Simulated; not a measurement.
All numbers below come from DFT PBE, scalar-relativistic, plane waves, PAW. Settings: cutoff 420 eV, Γ-centred meshes no coarser than 0.19 Å⁻¹ for metals and 0.3 Å⁻¹ for insulators (2π included), Gaussian smearing.

Temperature and zero-point effects are left out. Only the structures computed here compete, so a lower one can exist. The k mesh leaves about 4 meV/atom of noise in metals. Spin–orbit coupling is left out. No run is spin-polarised.

4 distinct structures were compared, and only named types are asked about.

(1) Which is lower for HgBr, the zinc blende or the caesium chloride structure, and by how much?

## Answers

(1) The zinc blende structure, by 68 meV/atom. It takes 41.1 Å³/atom against 27.3.

Time and hardware: 7 of the runs behind this (PBE cell relaxation) took 6.7 s to 7.9 min of wall time each (median 25 s), on one thread of Intel Xeon 6975P-C (Granite Rapids), where recorded. Some shared hosts; development build.
